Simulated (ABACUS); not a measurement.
# ZrH2 (Fm-3m) in ABACUS: a series of runs

The runs below take ZrH2 through single point, with PBE.

Everything below comes from runs of ABACUS 3.10.1. Logs are shortened: lines on timing, memory, paths and dates and some standing lists are left out, and cuts for length are marked.

## 1. The structure

It takes space group Fm-3m (No. 225, cubic). The conventional cell has a = 4.818 Å, b = 4.818 Å, c = 4.818 Å, α = 90.00°, β = 90.00°, γ = 90.00°. Zr (site symmetry m-3m) has 8 H at 2.09 Å as nearest neighbours. Around H (site symmetry -43m) lie 4 Zr at 2.09 Å.

The cell is a database's computed one.

## 2. Single point, PBE

INPUT reads:

```
INPUT_PARAMETERS
suffix              ZrH2
calculation         scf
basis_type          lcao
pseudo_dir          ./
orbital_dir         ./
symmetry            1
dft_functional      pbe
ecutwfc             100
pseudo_rcut         10
nspin               1
nbands              11
ks_solver           genelpa
smearing_method     fd
smearing_sigma      0.00367493
scf_thr             1e-07
scf_nmax            100
mixing_type         broyden
mixing_beta         0.7
cal_force           1
cal_stress          1
out_mul             1
```

STRU reads:

```
ATOMIC_SPECIES
Zr 91.2240 Zr.upf
H 1.0080 H.upf

NUMERICAL_ORBITAL
Zr_confined-atom_8au_3s2p2d1f.orb
H_confined-atom_6au_2s1p.orb

LATTICE_CONSTANT
1.8897261246

LATTICE_VECTORS
0.0000000000 2.4092250000 2.4092250000
2.4092250000 0.0000000000 2.4092250000
2.4092250000 2.4092250000 0.0000000000

ATOMIC_POSITIONS
Direct

Zr
0.0
1
0.0000000000 0.0000000000 0.0000000000 1 1 1

H
0.0
2
0.2500000000 0.2500000000 0.2500000000 1 1 1
0.7500000000 0.7500000000 0.7500000000 1 1 1
```

KPT reads:

```
K_POINTS
0
Gamma
10 10 10 0 0 0
```

Potentials or basis: PseudoDojo NC SR 0.4.1 PBE standard, DZP LCAO (the cutoffs set its grid).

Command:

```
$ OMP_NUM_THREADS=1 mpirun -np 4 abacus > log
```

running log:

```text
ABACUS v3.10.1

               Atomic-orbital Based Ab-initio Computation at UStc

 ------------------------------------------------------------------------------------

 READING GENERAL INFORMATION
                           global_out_dir = OUT.ZrH2/
                           global_in_card = INPUT
                               pseudo_dir = ./
                              orbital_dir = ./
                                    DSIZE = 4
                                    GSIZE = 1

 READING UNITCELL INFORMATION
                                    ntype = 2
                  lattice constant (Bohr) = 1.88973
              lattice constant (Angstrom) = 1

 READING ATOM TYPE 1
                               atom label = Zr
                      L=0, number of zeta = 3
                      L=1, number of zeta = 2
                      L=2, number of zeta = 2
                      L=3, number of zeta = 1
             number of atom for this type = 1

 READING ATOM TYPE 2
                               atom label = H
                      L=0, number of zeta = 2
                      L=1, number of zeta = 1
             number of atom for this type = 2

                        TOTAL ATOM NUMBER = 3
DIRECT COORDINATES
    atom                   x                   y                   z     mag                  vx                  vy                  vz
taud_Zr1            0.0000000000        0.0000000000        0.0000000000  0.0000        0.0000000000        0.0000000000        0.0000000000
taud_H1            0.2500000000        0.2500000000        0.2500000000  0.0000        0.0000000000        0.0000000000        0.0000000000
taud_H2            0.7500000000        0.7500000000        0.7500000000  0.0000        0.0000000000        0.0000000000        0.0000000000

                          Volume (Bohr^3) = 188.738
                             Volume (A^3) = 27.968

 Lattice vectors: (Cartesian coordinate: in unit of a_0)
                   +0            +2.40923            +2.40923
             +2.40923                  +0            +2.40923
             +2.40923            +2.40923                  +0
 Reciprocal vectors: (Cartesian coordinate: in unit of 2 pi/a_0)
            -0.207536           +0.207536           +0.207536
            +0.207536           -0.207536           +0.207536
            +0.207536           +0.207536           -0.207536
 The esolver type has been set to : ksdft_lcao

                PAO radial cut off (Bohr) = 10

 Read in pseudopotential file is Zr.upf
                     pseudopotential type = NC
          exchange-correlation functional = PBE
                 nonlocal core correction = 1
                        valence electrons = 12
                                     lmax = 2
                           number of zeta = 4
                     number of projectors = 6
                           L of projector = 0
                           L of projector = 0
                           L of projector = 1
                           L of projector = 1
                           L of projector = 2
                           L of projector = 2
                PAO radial cut off (Bohr) = 10

 Read in pseudopotential file is H.upf
                     pseudopotential type = NC
          exchange-correlation functional = PBE
                 nonlocal core correction = 0
                        valence electrons = 1
                                     lmax = 1
                           number of zeta = 1
                     number of projectors = 3
                           L of projector = 0
                           L of projector = 0
                           L of projector = 1
     initial pseudo atomic orbital number = 12

 SETUP THE ELECTRONS NUMBER
            electron number of element Zr = 12
      total electron number of element Zr = 12
             electron number of element H = 1
       total electron number of element H = 2
            AUTOSET number of electrons:  = 14
                           occupied bands = 7
                                   NLOCAL = 36
                                   NBANDS = 11
                                   NBANDS = 11
                                   NLOCAL = 36

%%%%%%%%%%%%%%%%%%%%%%%%%%%%%%%%%%%%%%%%%%%%%%%%%%%%%%%%%%%%%%%%%%%%%%%%%%%%%%%%%%%%%%%%%%%%%%%%%%%%%%%%%%
 Warning: the number of valence electrons in pseudopotential > 4 for Zr: [Kr] 4d2 5s2
 Pseudopotentials with additional electrons can yield (more) accurate outcomes, but may be less efficient.
[... 77 lines left out ...]
                       right hand lattice = 1
                        ROTATION MATRICES = 48
                               nkstot_ibz = 47
K-POINTS REDUCTION ACCORDING TO SYMMETRY
     IBZ    DIRECT_X    DIRECT_Y    DIRECT_Z  WEIGHT  ibz2bz
       1  0.00000000  0.00000000  0.00000000  0.0010       0
       2  0.10000000  0.10000000  0.10000000  0.0080       1
       3  0.20000000  0.20000000  0.20000000  0.0080       2
       4  0.30000000  0.30000000  0.30000000  0.0080       3
       5  0.40000000  0.40000000  0.40000000  0.0080       4
       6  0.50000000  0.50000000  0.50000000  0.0040       5
[... 22 lines left out ...]
      29  0.50000000  0.50000000  0.10000000  0.0240      45
      30 -0.20000000  0.40000000  0.40000000  0.0120      46
[... 17 further k points ...]

                               nkstot now = 47
[... K-POINTS DIRECT COORDINATES: 47 rows ...]

           k-point number in this process = 47
       minimum distributed K point number = 47
[... stars of the k points ...]

[... K-POINTS CARTESIAN COORDINATES: 47 rows ...]

[... K-POINTS DIRECT COORDINATES: 47 rows ...]

 SETUP PLANE WAVES FOR WAVE FUNCTIONS
     energy cutoff for wavefunc (unit:Ry) = 100
              fft grid for wave functions = [ 45, 45, 45 ]
                    number of plane waves = 4279
                         number of sticks = 349

 PARALLEL PW FOR WAVE FUNCTIONS
     PROC   COLUMNS(POT)             PW
        1             87           1069
        2             88           1071
        3             87           1071
        4             87           1068
 --------------- sum -------------------
        4            349           4279

 SET NONLOCAL PSEUDOPOTENTIAL PROJECTORS
 SET NONLOCAL PSEUDOPOTENTIAL PROJECTORS
 max number of nonlocal projetors among all species is 6

 -------------------------------------------
 SELF-CONSISTENT
 -------------------------------------------

 SETUP SEARCHING RADIUS FOR PROGRAM TO SEARCH ADJACENT ATOMS
                  longest orb rcut (Bohr) = 8
   longest nonlocal projector rcut (Bohr) = 1.58
                     search radius (Bohr) = 19.2
              searching radius is (Bohr)) = 19.2
         searching radius unit is (Bohr)) = 1.89
                         PeriodicBoundary = 1
                        Radius(unit:lat0) = 10.1
                                   glayer = [ 5, 5, 5 ]
                             glayer_minus = [ 4, 4, 4 ]

Find the coordinate range of the input atom(unit:lat0).
                                  min_tau = [ -19.3, -19.3, -19.3 ]
                                  max_tau = [ 22.9, 22.9, 22.9 ]
                                BoxNumber = [ 9, 9, 9 ]

 SETUP EXTENDED REAL SPACE GRID FOR GRID INTEGRATION
                          real space grid = [ 45, 45, 45 ]
                 big cell numbers in grid = [ 15, 15, 15 ]
             meshcell numbers in big cell = [ 3, 3, 3 ]
                        extended fft grid = [ 23, 23, 23 ]
                dimension of extened grid = [ 62, 62, 62 ]
                            UnitCellTotal = 125
              Atom number in sub-FFT-grid = 3
    Local orbitals number in sub-FFT-grid = 36
                                ParaV.nnr = 27960
                                 init_chg = atomic

 LCAO ALGORITHM --------------- ION=   1  ELEC=   1--------------------------------

 Density error is 0.0875745024205
----------------------------------------------------------
     Energy           Rydberg                 eV
----------------------------------------------------------
 E_KohnSham     -103.6710326283      -1410.5167612881
 E_Harris       -104.9352427943      -1427.7172230158
 E_Fermi        0.9672411262         13.1599906568
----------------------------------------------------------
[... 69 lines left out ...]
 Density error is 1.93229544144e-08
----------------------------------------------------------
     Energy           Rydberg                 eV
----------------------------------------------------------
 E_KohnSham     -103.6925663147      -1410.8097421224
 E_KS(sigma->0) -103.6920554655      -1410.8027916630
 E_Harris       -103.6925666615      -1410.8097468411
 E_band         -8.1012281187        -110.2228632120
 E_one_elec     -18.7846387934       -255.5781224618
 E_Hartree      14.6093752074        198.7707470400
 E_xc           -21.5350290190       -292.9991012544
 E_Ewald        -77.9812520113       -1060.9893645274
 E_entropy(-TS) -0.0010216983        -0.0139009188
 E_descf        0.0000000000         0.0000000000
 E_exx          0.0000000000         0.0000000000
 E_Fermi        0.9425655881         12.8242627363
----------------------------------------------------------

 charge density convergence is achieved
 final etot is -1410.8097421 eV
 EFERMI = 12.824262736 eV

 STATE ENERGY(eV) AND OCCUPATIONS    NSPIN == 1
 1/47 kpoint (Cartesian) = 0.0000 0.0000 0.0000 (787 pws)
       1       -36.5558     0.00200000
       2       -14.3048     0.00200000
       3       -14.3048     0.00200000
       4       -14.3048     0.00200000
       5        3.23156     0.00200000
       6        11.3928     0.00200000
       7        12.4952     0.00199723
       8        12.4952     0.00199723
       9        12.4952     0.00199723
      10        15.0731    5.86505e-23
      11        15.0731    5.86505e-23
[... 53 lines left out ...]
 6/47 kpoint (Cartesian) = 0.10377 0.10377 0.10377 (799 pws)
       1       -36.4813     0.00800000
       2       -14.9459     0.00800000
       3       -14.3841     0.00800000
       4       -14.3841     0.00800000
       5        5.36772     0.00800000
       6        8.27071     0.00800000
       7        12.6146     0.00788096
       8        12.6146     0.00788096
       9        16.3736    1.18557e-33
      10        16.3736    1.18557e-33
      11        17.5309    1.05146e-43

[... levels at 41 further k points ...]

 correction force for each atom along direction 1 is -6.46821e-15
 correction force for each atom along direction 2 is -2.22217e-14
 correction force for each atom along direction 3 is 2.46236e-14
------------------------------------------------------------------------------------------
 TOTAL-FORCE (eV/Angstrom)
------------------------------------------------------------------------------------------
                       Zr1         0.0000000000         0.0000000000         0.0000000000
                        H1         0.0000000000         0.0000000000         0.0000000000
                        H2         0.0000000000         0.0000000000         0.0000000000
------------------------------------------------------------------------------------------

----------------------------------------------------------------
 TOTAL-STRESS (KBAR)
----------------------------------------------------------------
        -4.0661316258         0.0000000000         0.0000000000
         0.0000000000        -4.0661316258         0.0000000000
         0.0000000000         0.0000000000        -4.0661316258
----------------------------------------------------------------
 TOTAL-PRESSURE: -4.066132 KBAR

 --------------------------------------------
 !FINAL_ETOT_IS -1410.8097421223972106 eV
 --------------------------------------------
```

Wall time 7.3 s (4 MPI ranks of AMD EPYC 7B13 (Zen 3), shared host); peak memory 0.4 GiB.

What came out:

* Free energy: -1410.8097 eV
* Pressure: -0.4 GPa
* Band gap on the k mesh: none (metal or under the smearing width)
* Mulliken charges: Zr +0.97; H -0.49 e

Caveat: the atomic orbitals were generated for these runs and aren't a published set; Mulliken charges move with the basis; the basis of atomic orbitals isn't converged, which shifts pressures, moduli and gaps.

## 3. Single point, PBE (atoms moved at random, drawn with an rms of 0.05 Å)

INPUT is that of step 2.

Edit STRU of step 2 so:

```diff
@@ -22,3 +22,3 @@
 1
-0.0000000000 0.0000000000 0.0000000000 1 1 1
+0.0090770000 -0.0109420000 -0.0061940000 1 1 1
 
@@ -27,3 +27,3 @@
 2
-0.2500000000 0.2500000000 0.2500000000 1 1 1
-0.7500000000 0.7500000000 0.7500000000 1 1 1
+0.2495050000 0.2550630000 0.2503180000 1 1 1
+0.7577470000 0.7495650000 0.7326900000 1 1 1
```

KPT is that of step 2.

Potentials or basis: PseudoDojo NC SR 0.4.1 PBE standard, DZP LCAO (the cutoffs set its grid).

Command:

```
$ OMP_NUM_THREADS=1 mpirun -np 4 abacus > log
```

It took 13 s on 4 MPI ranks of AMD EPYC 7B13 (Zen 3), shared host; peak memory 0.52 GiB.

It converged, with:

```
Free energy            : -1410.7990 eV
Pressure               : -0.3 GPa
Largest force          : 0.307 eV/Å
Band gap on the k mesh : none (metal or under the smearing width)
Mulliken charges       : Zr +0.97; H -0.49 e
```

Forces on the atoms (eV/Å):
```
Zr   0.205 -0.164  0.159
H   -0.259  0.027 -0.063
H    0.054  0.138 -0.096
```

Stress tensor (GPa, compression positive):
```
-0.29  0.11 -0.41
 0.11 -0.29 -1.29
-0.41 -1.29 -0.29
```

Levels at points of the mesh, in eV from the Fermi level:
| k point | band 3 | band 4 | band 5 | band 6 | band 7 | band 8 | band 9 | band 10 | band 11 |
| --- | --- | --- | --- | --- | --- | --- | --- | --- | --- |
| (0.00, 0.00, 0.00) | -27.13 | -27.13 | -9.59 | -1.49 | -0.34 | -0.31 | -0.26 | 2.25 | 2.25 |
| (0.50, 0.00, 0.00) | -27.21 | -27.21 | -7.49 | -4.51 | -0.23 | -0.20 | 3.54 | 3.56 | 4.65 |
| (0.00, 0.50, 0.00) | -27.21 | -27.21 | -7.43 | -4.57 | -0.22 | -0.19 | 3.54 | 3.56 | 4.74 |
| (0.50, 0.50, 0.00) | -27.34 | -27.34 | -6.58 | -4.66 | -3.33 | 3.70 | 3.79 | 3.79 | 6.66 |
| (0.00, 0.00, 0.50) | -27.21 | -27.21 | -7.38 | -4.64 | -0.20 | -0.19 | 3.54 | 3.56 | 4.87 |
| (0.50, 0.00, 0.50) | -27.34 | -27.34 | -6.58 | -4.66 | -3.33 | 3.70 | 3.78 | 3.80 | 6.66 |
| (0.00, 0.50, 0.50) | -27.34 | -27.34 | -6.59 | -4.66 | -3.33 | 3.70 | 3.77 | 3.81 | 6.67 |
| (0.50, 0.50, 0.50) | -27.21 | -27.20 | -7.52 | -4.48 | -0.23 | -0.21 | 3.54 | 3.55 | 4.59 |

Caveat: the atomic orbitals were generated for these runs and aren't a published set; Mulliken charges move with the basis; the basis of atomic orbitals isn't converged, which shifts pressures, moduli and gaps.
